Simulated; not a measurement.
Crystal: AlAs.

```
As Al
1.0
     0.00000    2.64846    2.64846
     2.64846    0.00000    2.64846
     2.64846    2.64846    0.00000
As Al
1 1
Direct
  0.00000 0.00000 0.00000
  0.50000 0.50000 0.50000
```

Measurements of this composition are mostly on another form, of space group No. 216.

```yaml
Program: an electronic-structure code
Task: relaxation of cell and atoms
Functional: PBEsol
Dispersion: D3(BJ)
Potentials_or_basis: built-in PAW
Cutoff: "420 eV (not typed: the program's choice for these potentials)"
k_mesh: 9 × 9 × 9
Occupations: fermi-dirac, width 0.05 eV
Spin: no spin polarisation
```

At the start: volume 18.58 Å³/atom.

Question: How do energy, volume and symmetry change on relaxing?

Answer: It ends after 5 steps and the volume is 17.39 Å³/atom (-6.4 %); space group Fm-3m (No. 225, to 0.05 Å).

Step by step:
```tsv
step	energy change (eV)	largest force (eV/Å)	volume (Å³)
1	0.0000	0.0000	37.15
2	-0.0434	0.0000	34.42
3	-0.0444	0.0000	34.82
4	-0.0444	0.0000	34.78
5	-0.0440	0.0000	34.78
```

Final structure:
```cif
data_structure
_symmetry_space_group_name_H-M 'P 1'
_symmetry_Int_Tables_number 1
_cell_length_a 3.6639
_cell_length_b 3.6639
_cell_length_c 3.6639
_cell_angle_alpha 60.000
_cell_angle_beta 60.000
_cell_angle_gamma 60.000
_cell_volume 34.78
loop_
_atom_site_label
_atom_site_type_symbol
_atom_site_fract_x
_atom_site_fract_y
_atom_site_fract_z
_atom_site_occupancy
As1 As 0.00000 0.00000 0.00000 1
Al1 Al 0.50000 0.50000 0.50000 1
```

Caveat: the plane-wave basis is chosen anew once the cell has moved, so the energies of steps on either side of that aren't comparable; pairwise dispersion overbinds metals, which lowers pressure and volume; the PAW data sets come from PBE, with cores solved anew for the run's functional, which leaves a small shift of forces and pressure.

Time and hardware: the PBEsol+D3(BJ) cell relaxation behind this (2 atoms in its input) needed 3.7 s (wall time) on 2 threads of Arm Neoverse V1, with a peak memory of 0.31 GiB. The command was `dft run input.yaml --threads 2 --pin off --max-ram 5632MiB --backend cpu --events-out ev --progress --plain --runs-dir out`. The host was shared with other jobs. The program was a development build.
